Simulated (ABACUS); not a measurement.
The system is BaVO3.

```xyz
5
Lattice="3.9825 0.0000 0.0000 0.0000 3.9825 0.0000 0.0000 0.0000 3.9825" Properties=species:S:1:pos:R:3 pbc="T T T"
Ba    0.0000    0.0000    0.0000
V     1.9912    1.9912    1.9912
O     1.9912    1.9912    0.0000
O     0.0000    1.9912    1.9912
O     1.9912    0.0000    1.9912
```

The cell comes from a database or a generator and needn't be the stable form of this composition.

```yaml
Program: ABACUS 3.10.1
Task: single point
Functional: PBE
Potentials_or_basis: PseudoDojo NC SR 0.4.1 PBE standard
Cutoff: 1143 eV
Density_cutoff: 4572 eV
Basis: plane waves
k_mesh: 7 × 7 × 7
Occupations: fermi-dirac, width 0.05 eV
Spin: collinear spin, ferromagnetic start
Starting_moments: "[0.0, 2.0, 0.0, 0.0, 0.0] μB"
```

On this cell: pressure -4.1 GPa; largest force zero by symmetry; net moment 0.00 μB per cell; band gap on the k mesh none (metal or under the smearing width).

The same run follows on a disturbed copy (atoms moved at random, drawn with an rms of 0.05 Å):

```xyz
5
Lattice="3.9825 0.0000 0.0000 0.0000 3.9825 0.0000 0.0000 0.0000 3.9825" Properties=species:S:1:pos:R:3 pbc="T T T"
Ba   -0.0191   -0.0125    0.0404
V     2.0210    1.9793    1.9919
O     1.9970    1.9604   -0.0290
O    -0.0102    1.9654    1.9149
O     2.0060   -0.0189    1.9521
```

Question: What does the disturbed cell give?

Answer: The energy (extrapolated to zero smearing) moves by +7.4 meV/atom; pressure -3.6 GPa; largest force 0.565 eV/Å; net moment 0.00 μB per cell; band gap on the k mesh none (metal or under the smearing width).

Forces on the atoms (eV/Å):
```
Ba   0.220 -0.044 -0.417
V   -0.115 -0.082 -0.157
O   -0.016  0.126 -0.266
O   -0.009  0.091  0.558
O   -0.080 -0.091  0.282
```

Stress tensor (GPa, compression positive):
```
-3.57  0.01 -0.03
 0.01 -3.64  0.07
-0.03  0.07 -3.69
```

Caveats: this release of the barium file is off; semilocal functionals often make such compounds metallic where correlation or magnetic order opens a gap, which also shifts bond lengths.

Of two timed runs behind this (PBE single point; inputs of 5 atoms), the shorter took 49 s of wall time and the longer 7.3 min, on 4 MPI ranks of Intel Xeon Platinum 8259CL (Skylake/Cascade Lake). Launch command: `OMP_NUM_THREADS=1 mpirun -np 4 abacus > log`. The hosts were shared with other jobs, which can slow a run.
